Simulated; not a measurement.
Below is a relaxed structure of Al2O3. It was relaxed at this level from a Materials Project cell.

All numbers below come from DFT PBE, scalar-relativistic, plane waves, PAW. Cutoff 420 eV, Γ-centred mesh, Gaussian smearing, no spin polarisation.

```
Al O
1.0
     2.42484    1.39998    4.52374
    -2.42484    1.39998    4.52374
     0.00000   -2.79996    4.52374
Al O
4 6
Direct
  0.00000 0.00000 0.00000
  0.50000 0.50000 0.50000
  0.30694 0.30694 0.30694
  0.69306 0.69306 0.69306
  0.27956 0.89237 0.60372
  0.39628 0.72044 0.10763
  0.10763 0.39628 0.72044
  0.89237 0.60372 0.27956
  0.60372 0.27956 0.89237
  0.72044 0.10763 0.39628
```

Energies over the elements count from the elements' standard structures at the same level (O₂ as a molecule), with no fitted energy shifts.

**Question.** Find its symmetry and describe it.

**Answer.** R-3 (No. 148). Conventional cell: a = 4.850 Å, c = 13.571 Å. Around Al on a site of symmetry -3 lie 6 O at 1.93 Å; Al on a second site of symmetry -3 has 6 O at 1.94 Å; Al on a site of symmetry 3 has 3 O at 1.85 Å and 3 O at 2.02 Å; around O lie 4 Al at 1.85–2.02 Å.

**Question.** How far does it lie from the elements in energy?

**Answer.** −2.914 eV/atom.

**Question.** Is it a metal?

**Answer.** No, the gap on the 6×6×6 mesh is 5.66 eV.

The last run used a 6×6×6 mesh for its 10-atom cell and Gaussian smearing of 0.02 eV. Kohn–Sham gaps at this level usually fall short of measured ones. A later test with randomly moved atoms came back to the same energy, though modes that don't fit the test's cell weren't probed. Another cell of Al2O3 relaxed alike, in R-3c (a cell as deposited in COD), lies 64 meV/atom lower, so this cell isn't the stable form at this level.

Wall times with 10 atoms in the input, where recorded: PBE single point, 14 s; PBE cell relaxation (3 runs), 48 s to 1.7 min each. They ran on one thread of Intel Xeon at 2.5 GHz (Skylake/Cascade Lake). Launch command: `dft run input.yaml --threads 1 --pin off --max-ram 2560MiB --backend cpu --events-out ev --progress --plain --runs-dir out`. This isn't a like-for-like benchmark. The hosts were shared, so the times are rough. The program was a development build.
